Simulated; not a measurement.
Here is a calculation.

Contents of input.yaml:

```yaml
crystal:
  lattice:
    - [-1.4844496776, 1.4844496776, 1.4844496776]
    - [1.4844496776, -1.4844496776, 1.4844496776]
    - [1.4844496776, 1.4844496776, -1.4844496776]
  atoms:
    - { symbol: Cr, position: [0.0, 0.0, 0.0] }
hamiltonian:
  xc: pbesol
  pseudopotentials: { kind: paw }
kpoints:
  mp_grid: { grid: [12, 12, 12] }
scf:
  occupations: { method: fermi_dirac, width: 0.05 }
output:
  forces: true
  stress: true
  eigenvalues: true
  write_density: true
  write_potential: true
  elf: true
  volumetric_format: npy
```

Potentials or basis: built-in PAW.

The run is started by

```console
$ dft run input.yaml --threads 2 --pin off --max-ram 5632MiB --backend cpu --events-out ev --progress --plain --runs-dir out
```

Q: What does it give for the pressure?

A: -32.2 GPa.

Q: Predict the band gap on the k mesh.

A: None (metal or under the smearing width).

Caveat: the pressure on the cell as given is tens of GPa; the run has no spin polarisation; the PAW data sets come from PBE, with cores solved anew for the run's functional, which leaves a small shift of forces and pressure. Spin polarisation is off, so any magnetic state and its effect on volume and gap are missing.

The PBEsol single point behind this took 0.57 s (wall time) on 2 threads of Arm Neoverse V2, with a peak memory of 0.26 GiB. The host was shared with other jobs. The program was a development build.
